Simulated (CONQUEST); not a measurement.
# Bi2Pd (Urvantsevite) (P1) in CONQUEST: convergence with scf tolerance

Aim: find how far scf tolerance must go before the results for Bi2Pd (Urvantsevite) settle, at PBE. This setting moves, with any that are tied to it; all else stays.

Program: CONQUEST 1.3. These are calculated values, not measurements. Logs are shortened: lines on timing, memory, paths and dates and some standing lists are left out, and cuts for length are marked.

### 1 The cell of the first run

The typed cell holds 6 atoms: a = 3.362 Å, b = 3.362 Å, c = 12.983 Å, α = 90.00°, β = 90.00°, γ = 90.00°.

The cell isn't the ideal one: atoms moved at random.

### 2 With scf tolerance 0.01

The input, Conquest_input:

```
IO.Title Bi2Pd
IO.Coordinates coords.dat
IO.FractionalAtomicCoords T
IO.Iprint 2
IO.Iprint_init 1
General.NumberOfSpecies 2
General.PseudopotentialType hamann
AtomMove.TypeOfRun static
AtomMove.FullStress T
Grid.GridCutoff 120
DM.SolutionMethod diagon
Diag.MPMesh T
Diag.GammaCentred T
Diag.MPMeshX 6
Diag.MPMeshY 6
Diag.MPMeshZ 2
Diag.kT 0.00183747
minE.SCTolerance 0.01
SC.MaxIters 100
IO.AtomChargeOutput T
SC.KerkerPreCondition T
SC.KerkerFactor 0.3
SC.LinearMixingFactor 0.3
%block ChemicalSpeciesLabel
1 208.980 Bi
2 106.420 Pd
%endblock
```

The input, coords.dat:

```
    6.3532592310     0.0000000000     0.0000000000
    0.0000000000     6.3532592310     0.0000000000
    0.0000000000     0.0000000000    24.5343142760
6
  0.4964415000   0.5014765000   0.1381225000 1 T T T
  0.9964415000   0.0014765000   0.6381225000 1 T T T
  0.0018075000   0.0002055000   0.3612795000 1 T T T
  0.5018075000   0.5002055000   0.8612795000 1 T T T
  0.4996545000   0.4979675000   0.5001025000 2 T T T
  0.9996545000   0.9979675000   0.0001025000 2 T T T
```

Potentials or basis: PseudoDojo NC PBE, SZP, grid cutoff 120 Ha.

Launch:

```bash
OMP_NUM_THREADS=1 Conquest
```

Run time: 17 s. Hardware: 1 thread of AMD EPYC 9B45 (Zen 5), shared host; peak memory 0.84 GiB.

What came out:

| Item | Value |
| --- | --- |
| Free energy | -16304.5367 eV |
| Pressure | 1.1 GPa |
| Band gap on the k mesh | none (metal or under the smearing width) |
| Mulliken charges | Bi +0.14, +0.15; Pd -0.29 e |

### 3 With scf tolerance 0.001

Edit Conquest_input of step 2 so:

```diff
@@ -17,3 +17,3 @@
 Diag.kT 0.00183747
-minE.SCTolerance 0.01
+minE.SCTolerance 0.001
 SC.MaxIters 100
```

coords.dat is that of step 2.

Potentials or basis: PseudoDojo NC PBE, SZP, grid cutoff 120 Ha.

Launch:

```bash
OMP_NUM_THREADS=1 Conquest
```

It took 17 s on 1 thread of AMD EPYC 9B45 (Zen 5), shared host; peak memory 0.84 GiB.

What came out:

| Property | Result |
| --- | --- |
| Free energy | -16304.5367 eV |
| Pressure | 1.1 GPa |
| Band gap on the k mesh | none (metal or under the smearing width) |
| Mulliken charges | Bi +0.14, +0.15; Pd -0.29 e |

### 4 With scf tolerance 0.0001

Edit Conquest_input of step 3 so:

```diff
@@ -17,3 +17,3 @@
 Diag.kT 0.00183747
-minE.SCTolerance 0.001
+minE.SCTolerance 0.0001
 SC.MaxIters 100
```

coords.dat is that of step 3.

Launch:

```bash
OMP_NUM_THREADS=1 Conquest
```

Run time: 26 s. Hardware: 1 thread of AMD EPYC 9B45 (Zen 5), shared host; peak memory 0.84 GiB.

Results (log left out):

```
Free energy            : -16304.1928 eV
Pressure               : 6.7 GPa
Largest force          : 1.229 eV/Å
Band gap on the k mesh : none (metal or under the smearing width)
Mulliken charges       : Bi +0.02; Pd -0.03 e
```

### 5 With scf tolerance 1e-05

Edit Conquest_input of step 4 so:

```diff
@@ -17,3 +17,3 @@
 Diag.kT 0.00183747
-minE.SCTolerance 0.0001
+minE.SCTolerance 1e-05
 SC.MaxIters 100
```

coords.dat is that of step 4.

Launch:

```bash
OMP_NUM_THREADS=1 Conquest
```

It took 32 s on 1 thread of AMD EPYC 9B45 (Zen 5), shared host; peak memory 0.84 GiB.

Results (log left out):

* Free energy: -16304.1911 eV
* Pressure: 7.1 GPa
* Largest force: 0.486 eV/Å
* Band gap on the k mesh: none (metal or under the smearing width)
* Mulliken charges: Bi +0.01; Pd -0.03 e

### 6 With scf tolerance 1e-06

Edit Conquest_input of step 5 so:

```diff
@@ -17,3 +17,3 @@
 Diag.kT 0.00183747
-minE.SCTolerance 1e-05
+minE.SCTolerance 1e-06
 SC.MaxIters 100
```

coords.dat is that of step 5.

Potentials or basis: PseudoDojo NC PBE, SZP, grid cutoff 120 Ha.

Launch:

```bash
OMP_NUM_THREADS=1 Conquest
```

It took 43 s on 1 thread of AMD EPYC 9B45 (Zen 5), shared host; peak memory 0.84 GiB.

It converged, with:

```yaml
Free_energy: -16304.1910 eV
Pressure: 7.0 GPa
Largest_force: 0.477 eV/Å
Band_gap_on_the_k_mesh: none (metal or under the smearing width)
Mulliken_charges: Bi +0.01; Pd -0.03 e
```

### 7 With scf tolerance 1e-07

Edit Conquest_input of step 6 so:

```diff
@@ -17,3 +17,3 @@
 Diag.kT 0.00183747
-minE.SCTolerance 1e-06
+minE.SCTolerance 1e-07
 SC.MaxIters 100
```

coords.dat is that of step 6.

Launch:

```bash
OMP_NUM_THREADS=1 Conquest
```

It took 53 s on 1 thread of AMD EPYC 9B45 (Zen 5), shared host; peak memory 0.84 GiB.

Results (log left out):

```
Free energy            : -16304.1910 eV
Pressure               : 7.0 GPa
Largest force          : 0.472 eV/Å
Band gap on the k mesh : none (metal or under the smearing width)
Mulliken charges       : Bi +0.01; Pd -0.03 e
```

### 8 With scf tolerance 1e-08

Edit Conquest_input of step 7 so:

```diff
@@ -17,3 +17,3 @@
 Diag.kT 0.00183747
-minE.SCTolerance 1e-07
+minE.SCTolerance 1e-08
 SC.MaxIters 100
```

coords.dat is that of step 7.

Launch:

```bash
OMP_NUM_THREADS=1 Conquest
```

Run time: 65 s. Hardware: 1 thread of AMD EPYC 9B45 (Zen 5), shared host; peak memory 0.84 GiB.

Results (log left out):

- Free energy: -16304.1910 eV
- Pressure: 7.0 GPa
- Largest force: 0.472 eV/Å
- Band gap on the k mesh: none (metal or under the smearing width)
- Mulliken charges: Bi +0.01; Pd -0.03 e

### 9 With scf tolerance 1e-09

Edit Conquest_input of step 8 so:

```diff
@@ -17,3 +17,3 @@
 Diag.kT 0.00183747
-minE.SCTolerance 1e-08
+minE.SCTolerance 1e-09
 SC.MaxIters 100
```

coords.dat is that of step 8.

Potentials or basis: PseudoDojo NC PBE, SZP, grid cutoff 120 Ha.

Launch:

```bash
OMP_NUM_THREADS=1 Conquest
```

The log of the run:

```text
Simulation cell dimensions:     6.3533 a0 x     6.3533 a0 x    24.5343 a0

      Atomic coordinates (a0)
         Atom         X         Y         Z  Species
            1    3.1540    3.1860    3.3887        1
            2    6.3307    0.0094   15.6559        1
            3    0.0115    0.0013    8.8637        1
            4    3.1881    3.1779   21.1309        1
            5    3.1744    3.1637   12.2697        2
            6    6.3511    6.3403    0.0025        2

         Monkhorst-Pack mesh:   6 x   6 x   2 gamma-centred
        This calculation includes non-local pseudopotentials,
         with a maximum core radius of      7.49289703

    Job title: Bi2Pd
    Job to be run: static calculation

[... 5 lines left out ...]
      Using Fermi-Dirac smearing

    Integration grid size:     32 x   32 x  128

    Integration grid spacing:  0.199 a0 x 0.199 a0 x 0.192 a0

    Number of species:  2
    --------------------------------------------------------
    |   #  mass (au)  Charge (e)  SF Rad (a0)  NSF  Label  |
    --------------------------------------------------------
    |   1    208.980      15.000        7.743   14  Bi     |
    |   2    106.420      18.000        7.743   13  Pd     |
    --------------------------------------------------------
          SCF tolerance:                 0.00000000
          SCF iterations:               100

    The functional used will be GGA PBE96

           radial cut-off to be used is taken to be max PAO cut-off radius for this species:    7.450315

           greatest ang. mom. for making density from PAOs:  2

           radial cut-off to be used is taken to be max PAO cut-off radius for this species:    7.492897

           greatest ang. mom. for making density from PAOs:  2
[... 20 lines left out ...]
          DFT Total Energy                 :      -599.153866565553699 Ha
          Total number of electrons        :        96.000036193687109
    PulayMixSC: Pulay iteration     2 residual:              0.57946E-03
          Harris-Foulkes Energy            :      -599.169149344245056 Ha
          GroundState Energy (E-(1/2)TS)   :      -599.169781303046420 Ha
          Free Energy (E-TS)               :      -599.170413261847898 Ha
          DFT Total Energy                 :      -599.164848707022884 Ha
          Total number of electrons        :        96.000149699482719
[... 160 lines left out ...]
          DFT Total Energy                 :      -599.166695770059050 Ha
          Total number of electrons        :        96.000117288159188
    PulayMixSC: Pulay iteration    30 residual:              0.21865E-08
          Harris-Foulkes Energy            :      -599.166695764713609 Ha
          GroundState Energy (E-(1/2)TS)   :      -599.167332420271009 Ha
          Free Energy (E-TS)               :      -599.167969075828410 Ha
          DFT Total Energy                 :      -599.166695764713950 Ha
          Total number of electrons        :        96.000117315905442
    PulayMixSC: Pulay iteration    31 residual:              0.17759E-08
          Harris-Foulkes Energy            :      -599.166695748463894 Ha
          GroundState Energy (E-(1/2)TS)   :      -599.167332404010722 Ha
          Free Energy (E-TS)               :      -599.167969059557663 Ha
          DFT Total Energy                 :      -599.166695748464690 Ha
          Total number of electrons        :        96.000117956305630
    PulayMixSC: Pulay iteration    32 residual:              0.53405E-09
    PulayMixSC: Reached SCF tolerance of  0.53405E-09 after     32 iterations
      | Number of electrons      =        96.000118
      |* band energy as 2Tr[K.H] =       -89.330915462793101 Ha
      |  screened ion-ion energy =      -467.087385821502892 Ha
      |  Ha correction           =         1.063941402590165 Ha
      |  XC correction           =       -43.812335888737572 Ha
      | GS Energy as E-(1/2)TS   =      -599.167332404010722 Ha
      | Free Energy as E-TS      =      -599.167969059557663 Ha
      |* Harris-Foulkes energy   =      -599.166695748463894 Ha
      |* DFT total energy        =      -599.166695748464690 Ha
      |  estimated accuracy      =         0.000000000000796 Ha

    force: Forces on atoms (Ha/a0)
    force:  Atom   X              Y              Z
    force:     1   0.0002228737  -0.0003210561   0.0091685436
    force:     2   0.0002228737  -0.0003210561   0.0091685436
    force:     3  -0.0001492948  -0.0002205786  -0.0086478897
    force:     4  -0.0001492948  -0.0002205786  -0.0086478897
    force:     5  -0.0000562433   0.0008674159  -0.0004631580
    force:     6  -0.0000562433   0.0008674159  -0.0004631580

    force: Maximum force :        0.00916854(Ha/a0) on atom         2 in z direction
    force: Force Residual:        0.00730393 Ha/a0
    force: Total stress:         -7.24755462     0.00208578    -0.05711557 GPa
                             0.00208578    -7.26042516     0.01660656
                            -0.05711557     0.01660656    -6.38489861
    force: Average pressure:      6.96429280 GPa

    force: Finished force
    get_E_and_F: Change in energy during last step of electronic optimisation:  0.16250E-07

    BIBLIOGRAPHY: Please consider citing the following references in the conquest.bib file

    CONQUEST:         Bowler2002pt, Miyazaki2004, Nakata2020
    Basis:            Bowler2019
    DM:               Bowler:2006xr
    Pseudopotentials: Hamann2013, Bowler2019
    XC functional:    Perdew1996
```

Run time: 77 s. Hardware: 1 thread of AMD EPYC 9B45 (Zen 5), shared host; peak memory 0.84 GiB.

What came out:

| Quantity | Value |
| --- | --- |
| Free energy | -16304.1910 eV |
| Pressure | 7.0 GPa |
| Largest force | 0.472 eV/Å |
| Band gap on the k mesh | none (metal or under the smearing width) |
| Mulliken charges | Bi +0.01; Pd -0.03 e |

### 10 Result

| scf tolerance | energy less the tightest run, at zero smearing (meV/atom) | pressure (GPa) | SCF cycles | CPU time (s) | peak memory (GiB) |
| --- | --- | --- | --- | --- | --- |
| 0.01 | -57.71 | 1.09 | 1 | 17 | 0.84 |
| 0.001 | -57.71 | 1.09 | 1 | 17 | 0.84 |
| 0.0001 | -0.30 | 6.74 | 6 | 26 | 0.84 |
| 1e-05 | -0.01 | 7.09 | 9 | 32 | 0.84 |
| 1e-06 | 0.00 | 6.97 | 15 | 43 | 0.84 |
| 1e-07 | 0.00 | 6.97 | 20 | 53 | 0.84 |
| 1e-08 | 0.00 | 6.96 | 26 | 65 | 0.84 |
| 1e-09 | 0.00 | 6.96 | 32 | 77 | 0.84 |

Against the tightest run, the energy stays within 1 meV/atom from 0.0001 on; the pressure stays within 0.1 GPa from 1e-06 on. The tightest run that finished is the yardstick and may itself not be fully converged.

Caveats: the atomic basis is small; spin-orbit coupling is left out, which moves the levels of the heavy elements; the basis of atomic orbitals isn't converged, which shifts pressures, moduli and gaps.
